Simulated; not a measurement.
Si (Fd-3m), random displacements

Theory: DFT PBE, scalar-relativistic, plane waves, PAW. The runs took a 420 eV cutoff, a Γ-centred 6×6×6 mesh and Gaussian smearing (0.05 eV). No spin polarisation. Energies are free energies at this smearing, counted from the undisturbed cell; pressure is positive in compression.

The undisturbed cell (as given, not relaxed at this level):

```xyz
8
Lattice="5.4309 0.0000 0.0000 0.0000 -5.4309 0.0000 0.0000 0.0000 -5.4309" Properties=species:S:1:pos:R:3 pbc="T T T"
Si    2.7155    0.0000    0.0000
Si    0.0000   -2.7155    0.0000
Si    0.0000    0.0000   -2.7155
Si    2.7155   -2.7155   -2.7155
Si    4.0732   -4.0732   -4.0732
Si    1.3577   -1.3577   -4.0732
Si    1.3577   -4.0732   -1.3577
Si    4.0732   -1.3577   -1.3577
```

The atoms are displaced (Å, in the unstrained cell):

```
atom ux uy uz
 Si1   0.022  -0.011   0.010
 Si2  -0.012   0.010   0.029
 Si3  -0.005  -0.019  -0.041
 Si4  -0.012  -0.007  -0.012
 Si5  -0.044   0.008   0.020
 Si6   0.026  -0.037  -0.025
 Si7  -0.001   0.010   0.009
 Si8   0.028   0.047   0.009
```

The cell is not strained.

(1) What are the energy change, the stress and the forces?

## Answers

(1) ΔE = 9.6 meV/atom; stress (xx, yy, zz, yz, xz, xy; compression positive) (2.12, 2.09, 2.14, -0.08, -0.48, -0.24) GPa; gap on the mesh 0.48 eV.
```tsv
atom	Fx (eV/Å)	Fy	Fz
Si1	-0.38	0.27	-0.23
Si2	-0.13	-0.28	-0.39
Si3	0.43	0.36	0.19
Si4	0.19	0.35	0.76
Si5	0.52	-0.14	-0.19
Si6	-0.20	0.41	0.18
Si7	-0.23	-0.30	-0.06
Si8	-0.21	-0.66	-0.27
```

Cost: 1 run of about 0.55 core-minutes, on Arm Neoverse V2 (shared hosts).